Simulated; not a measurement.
The system is NbRu.

```
CELL_PARAMETERS angstrom
3.00000 0.00000 0.00000
0.00000 3.00000 0.00000
0.00000 0.00000 3.38000
ATOMIC_POSITIONS crystal
Ru 0.50000 0.50000 0.50000
Nb 0.00000 0.00000 0.00000
```

Program: an electronic-structure code. Alike in all runs: task band structure; potentials or basis built-in PAW; cell as given; smearing fermi-dirac 0.05 eV.

Order these runs on this cell by their pressure, lowest first.
A. level r2SCAN; spin off; k mesh 9 × 9 × 8; cutoff (eV) 500
B. level BLYP; spin off; k mesh 9 × 9 × 8; cutoff (eV) 420
C. level LDA; spin SOC, no magnetisation; k mesh 7 × 7 × 6; cutoff (eV) 420
D. level RPBE; spin off; k mesh 9 × 9 × 8; cutoff (eV) 420
E. level PBEsol; spin SOC, no magnetisation; k mesh 7 × 7 × 6; cutoff (eV) 420

C (-0.3 GPa), E (4.7 GPa), A (9.8 GPa), D (16.6 GPa), B (23.0 GPa).

Caveats: the PAW data sets come from PBE, with cores solved anew for the run's functional, which leaves a small shift of forces and pressure; so large a pressure means that the cell lies far from this level's equilibrium, or that cutoff or potentials fall short (some runs).

Runs at the PBE level aren't shown here.

Run times: 5 timed runs behind this (inputs of 2 atoms) took 4.7 to 28 s of wall time each (median 9.9 s), on 2 threads of Intel Xeon at 2.5 GHz (Skylake/Cascade Lake). For example: BLYP band structure, 4.7 s; PBEsol band structure with spin-orbit coupling, 28 s. This isn't a like-for-like benchmark. The hosts were shared, and the program was a development build.
